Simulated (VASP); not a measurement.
## TaSe2 in VASP: the effect of strain

The system is TaSe2.

```
CELL_PARAMETERS angstrom
3.43000 0.00000 0.00000
-1.71500 2.97047 0.00000
0.00000 0.00000 12.20160
ATOMIC_POSITIONS crystal
Ta 0.00000 0.00000 0.75000
Ta 0.00000 0.00000 0.25000
Se 0.66667 0.33333 0.88200
Se 0.33333 0.66667 0.38200
Se 0.66667 0.33333 0.61800
Se 0.33333 0.66667 0.11800
```

The cell isn't the ideal one: strain = -0.04.

Alike in all runs:

| Quantity | Value |
| --- | --- |
| Program | VASP 6.6.1 |
| Task | single point |
| Functional | PBE |
| Potentials or basis | VASP PAW PBE potentials, release 64 (Ta_pv, Se) |
| Cutoff | 520 eV |
| k mesh | 7 × 7 × 2 |
| Occupations | fermi-dirac, width 0.05 eV |
| Spin | no spin polarisation |
| Strain kind | uniaxial_z |
| Further INCAR settings | ALGO = Fast; EDIFF = 1e-06 |

```tsv
strain	pressure (GPa)	largest force (eV/Å)
-0.04	8.9	1.12
-0.02	6.0	0.61
-0.01	?	?
0	3.3	0.11
0.01	2.0	0.13
0.02	0.8	0.36
0.04	-1.5	0.80
```

Question: What does the run with strain -0.01 give?

Answer: Pressure 4.6 GPa; largest force 0.36 eV/Å.

Worked out: A parabola through the other rows of the pressure, of slope -135 GPa per unit of strain there, gives 4.6 GPa, against the run's 4.6. 

Caveats: this functional lacks dispersion, which binds the layers, so the pressure and a relaxed spacing across them are unreliable; forces of over 1 eV/Å show positions far from the minimum, so gaps and moduli don't describe the material at rest (some runs).

Time and hardware: 7 timed runs behind this (PBE single point; inputs of 6 atoms) took 36 to 40 s of wall time each (median 37 s), on one MPI rank of AMD EPYC 9R45 (Zen 5). Launch command: `mpirun -np 1 vasp_std > vasp.out`. The hosts were shared, so the times are rough.
